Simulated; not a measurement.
**Run on Fe2N (P-6m2) — start Fe1↑ Fe2↓; anisotropy by the force theorem**

Computed with DFT, PBE, PAW with the program's default frozen-core files, scalar-relativistic.

Command: `dft run input.yaml --threads 2 --pin off --max-ram 6144MiB --backend cpu --events-out ev --progress --plain --runs-dir out`

```yaml
crystal:
  lattice:
    - [2.6159015938, 0.0, 0.0]
    - [-1.3079507969, 2.2654372341, 0.0]
    - [0.0, 0.0, 4.709943]
  atoms:
    - { symbol: Fe, position: [0.6666666667, 0.3333333333, 0.760923], spin: 1.1 }
    - { symbol: Fe, position: [0.6666666667, 0.3333333333, 0.239077], spin: -1.1 }
    - { symbol: "N", position: [0.0, 0.0, 0.5] }
magnetization:
  spin_polarized: true
kpoints:
  mp_grid: { grid: [13, 13, 7] }
scf:
  occupations: { method: fermi_dirac, width: 0.05 }
  lower_state_search: "off"
hamiltonian:
  xc: pbe
  pseudopotentials: { kind: paw }
output:
  eigenvalues: false
  eigenstates:
    nscf_kmesh: { grid: [19, 19, 10] }
    top_band: c30
    magnetocrystalline_anisotropy:
      directions: [[0.0, 0.0, 1.0], [1.0, 0.0, 0.0], [0.8660254, 0.5, 0.0]]
```

Output:

```
settings of this run that can trade accuracy for cost: output.eigenvalues: false. Do not mix this run's numbers with those of runs without the same settings; the input reference describes each key
Engine: dft
Pseudopotentials: kind: paw
Pseudopotential: Fe, paw, valence charge 16, recommended cutoff 420 eV (normal), Fe.paw
Pseudopotential: N, paw, valence charge 5, recommended cutoff 420 eV (normal), N.paw
Functional definition: PBE
  parameter kappa = 0.804
  parameter beta = 0.06672455060314922
  exchange = pbe_x(kappa = kappa, mu = beta*pi^2/3)
  correlation = pbe_c(beta = beta)
Crystal: 3 atoms, lattice volume = 27.912 Å³
Basis set: ecut = 420 eV, 549 PW (Γ)
Bands: 24, of which v1, the nominal top of the filled ones, is band 19 counted from 1 (18 counted from 0)
Symmetry: 6 space group operations
Space group: P3m1 (ITA 156), of the structure as read, at distance tolerance 3.0e-5 Å
Magnetic group: BNS 187.212 (UNI 1442), of the structure as read, at distance tolerance 3.0e-5 Å
k-points: 126 of 1183 (time reversal used)
Non-local potential: Fe, projectors of the file, l = 0: 3, l = 1: 2, l = 2: 3, l = 3: 1
Non-local potential: N, projectors of the file, l = 0: 2, l = 1: 2, l = 2: 1
PAW form: soft (Blöchl's): semilocal exchange-correlation on the pseudo side does not see the compensation charge
PAW one-centre angular grid: Fe, 590 points (default); XC on 64 Gauss nodes
PAW one-centre angular grid: N, 110 points (default); XC on 64 Gauss nodes
Initial density: superposition of atomic densities (chi_scale 0.1, normalization cell, long waves kept (reshape's long-wave potential 0.16 eV rms))
Starting moments: Σ|m| = 2.2 μB on 2 of 3 sites
Starting magnetic order: altermagnet, g-wave, bulk spin-momentum locking; spin-degenerate planes through Γ normal to [0 0 1], [1 -1 0], [1 2 0], [2 1 0] of the run's lattice
Initial wavefunctions: pseudopotential atomic-orbital guess
Functional: x = pbe(κ = 0.804, μ = 0.2195149727645171), c = pbe(β = 0.06672455060314922)
SCF iter   1: F=—  HF=-9345.203639 eV  |F-HF|=—  |Δ(HF+E_count)|=         —  Δρ=5.08e-2 (↑5.08e-2 ↓5.08e-2)  dr2=4.74e0  dr2_m=5.98e-2  M=0.000 μB ∫|m|=1.863 μB  β_m=0.30  ethr=3.10e-3  ⟨swp⟩=4.5  Hψ=21934  notcnv=0
preconditioner: auto → Kerker (q_TF=auto, 2.860 Å⁻¹)  [metal: Δε(μ)=0.014 eV  Ē_g=7.218 eV  σ=0.050 eV  W_gap=0.07  n_scr=10 (ndim 8)  ℏωp=32.2 eV  f_vac=0.000  D(μ)=3.29/eV (n_scr^D=36)]
spin=Collinear: Kerker preconditioning applied to the charge; magnetization (m = ρ↑ − ρ↓) channel mixes plain (no charge-response kernel on spin).
[...]
SCF iter  20: F=—  HF=-9344.447943 eV  |F-HF|=—  |Δ(HF+E_count)|=   2.35e-8  Δρ=3.51e-5 (↑3.51e-5 ↓2.34e-5)  dr2=8.18e-7  dr2_m=7.48e-8  M=-0.000 μB ∫|m|=2.527 μB  β_m=0.97  ethr=4.92e-9  ⟨swp⟩=1.0  Hψ=6064  notcnv=0
SCF iter  21: F=—  HF=-9344.447943 eV  |F-HF|=—  |Δ(HF+E_count)|=   2.57e-9  Δρ=1.55e-5 (↑1.55e-5 ↓1.43e-5)  dr2=2.22e-7  dr2_m=1.30e-8  M=-0.000 μB ∫|m|=2.527 μB  β_m=0.92  ethr=2.21e-9  ⟨swp⟩=1.0  Hψ=6048  notcnv=0
SCF iter  22: F=-9344.447943 eV  HF=-9344.447943 eV  |F-HF|=2.36e-8  |Δ(HF+E_count)|=   6.29e-9  Δρ=6.41e-6 (↑3.97e-6 ↓6.41e-6)  dr2=2.42e-8  dr2_m=8.57e-10  M=-0.000 μB ∫|m|=2.527 μB  ethr=2.70e-10  ⟨swp⟩=2.2  Hψ=11911  notcnv=0
SCF 1 converged in 22 iterations: F = -9344.447943 eV  dr2 = 2.42e-8
  greatest PAW one-centre occupation: 1.001 electrons in one spin orbital (limit 2), on the Fe atom at site 0 (counted from 0), in its partial waves of l = 1
NSCF: frozen V_eff on 360 k-points
Magnetocrystalline anisotropy: 0 of 360 k-points coupled
Magnetocrystalline anisotropy: 64 of 360 k-points coupled
Magnetocrystalline anisotropy: 128 of 360 k-points coupled
Magnetocrystalline anisotropy: 192 of 360 k-points coupled
Magnetocrystalline anisotropy: 256 of 360 k-points coupled
Magnetocrystalline anisotropy: 320 of 360 k-points coupled
Magnetocrystalline anisotropy: 360 of 360 k-points coupled
SCF converged after 22 iterations
Magnetization: -0.0000 μB (18.5000 up, 18.5000 down)
Absolute magnetization: 2.5265 μB (∫|ρ↑−ρ↓|, with the PAW one-centre terms)
Spin contamination: 0.8632 ħ² per cell (⟨S²⟩ above its minimum at these occupations)
Per-site moments (μB) at R_I (Å): [(1.1334695255483398, 0.8031847833230499), (-1.13351164371746, 0.8031847833230499), (5.533833110074195e-6, 0.8031847833230499)]
Free energy (F): -9344.447943 eV
Harris-Foulkes:  -9344.447943 eV  (|F-HF|=2.36e-8)
Internal energy: -9344.426657 eV  (E = F + TS)
E sigma→0 (E₀):  -9344.437300 eV
Entropy (-TS):   -0.021286 eV (-7.095 meV/atom)
Fermi energy:    17.982235 eV
--- Per-component energies (eV) ---
  E_band       = -414.598334
  E_kinetic    = 835.692985
  E_local      = -4493.046374  (includes V_loc(G=0)·N_el)
  E_nonlocal   = 478.866672
  E_hartree    = 1877.942285
  E_xc         = -296.750735
  E_vxc        = -381.394002  (∫ρ·V_xc dr)
  E_paw        = -2856.091767  (= ΣΔE_a)
  E_vpaw       = -610.613490  (= ΣTr[D̂ρ^β])
  E_aug_tail   = 0.002131  (compensation charges beyond the density's cutoff)
  E_ewald      = -4891.041853
  E_smearing   = -0.021286  (= −TS)
  E_closure    = -0.000000  (closes the sum)
  Σ components = -9344.447943   (vs F -9344.447943, Δ=0.00e0)
--- Band table (eV; the first three rows and the last of 252) ---
  k-point 0 ↑: bands = ["-69.8970", "-68.4864", "-36.0400", "-35.8372", "-35.8372", "-34.7470", "-34.3652", "-34.3652", "0.1860", "10.3160", "13.2177", "13.8692", "13.8692", "14.4763", "16.1227", "16.1227", "16.9530", "16.9530", "18.4085", "18.4085", "18.6646", "20.3872", "20.3872", "26.7255"]
  k-point 1 ↑: bands = ["-69.8969", "-68.4865", "-36.0321", "-35.8372", "-35.8372", "-34.7558", "-34.3653", "-34.3653", "0.2051", "10.0603", "13.5597", "13.8971", "13.8971", "14.5650", "16.1414", "16.1414", "16.9272", "16.9272", "18.2999", "18.2999", "18.5622", "20.4701", "20.4701", "25.9733"]
  k-point 2 ↑: bands = ["-69.8966", "-68.4868", "-36.0140", "-35.8370", "-35.8370", "-34.7759", "-34.3655", "-34.3655", "0.2490", "9.6109", "13.9628", "13.9628", "14.1738", "14.8285", "16.1782", "16.1782", "16.8808", "16.8808", "18.0691", "18.0691", "18.3258", "20.6343", "20.6343", "24.8988"]
  k-point 125 ↓: bands = ["-69.8606", "-68.4496", "-36.0140", "-35.9785", "-35.9591", "-34.7496", "-34.5545", "-34.5165", "2.6893", "10.3689", "11.7724", "11.7939", "15.0246", "15.2172", "16.2691", "16.4557", "16.8928", "17.1687", "18.5359", "19.1194", "20.1936", "20.4417", "23.7160", "24.9998"]
settings of this run that can trade accuracy for cost: output.eigenvalues: false. Do not mix this run's numbers with those of runs without the same settings; the input reference describes each key
```

magnetocrystalline_anisotropy.tsv:

```
# direction_x	direction_y	direction_z	energy_mev	energy_tetrahedra_mev	beyond_first_order_mev	atom_0_mev	atom_1_mev	atom_2_mev	spread_mev	spread_tetrahedra_mev	orbital_0_along_direction_mub	orbital_1_along_direction_mub	orbital_2_along_direction_mub
# format = dft-magnetocrystalline-anisotropy/3
# nscf_kmesh_grid = 19 19 10
# nscf_kmesh_shift = 0 0 0
# n_bands = 49
# occupation_method = fermi_dirac
# smearing_width_ev = 0.05
# xc_rung = gga
# a1_ang = 2.6159 0 0
# a2_ang = -1.308 2.2654 0
# a3_ang = 0 0 4.7099
# atom = 0 Fe 0.66667 0.33333 0.76092
# atom = 1 Fe 0.66667 0.33333 0.23908
# atom = 2 N -2.8784e-17 0 0.5
# kernel_functional = own
# kernel_scale = 1.0206
# goldstone_residual = 0.0082205
# bands_end_over_fermi_ev = 44.011
# easy_direction_run = 0
# easy_direction_tetrahedra = 0
0	0	1	0	0	0.00011873	0	0	0	0	0	0.035049	-0.035051	1.0479e-08
1	0	0	0.12169	0.12868	6.3812e-05	0.058673	0.058653	0.0027951	0.19074	0.37494	0.025538	-0.025541	-1.1755e-08
0.86603	0.5	0	0.12169	0.12432	6.3827e-05	0.058672	0.058651	0.0027951	0.19309	0.39023	0.025538	-0.025541	-1.1945e-08
```

The log's space group differs from the title's, since the program also counts the typed moments and uses a tighter tolerance.

Site moments (μB): Fe1 1.13, Fe2 -1.13, N3 0.00. Cell moment 0.00 μB.

The spread over coarser sub-meshes exceeds the differences between directions, so this mesh may not resolve the easy direction.

The magnetic group in the log treats spin as a scalar label, without spin–orbit coupling.

The runs typed with the search for lower states off end where their start leads. The magnetic state is the one that this cell and start allow. It needn't be the compound's measured order, which may need a larger cell or be absent.

It took 2 min on 2 threads of Arm Neoverse V1, on a shared host, peak memory 0.77 GiB.
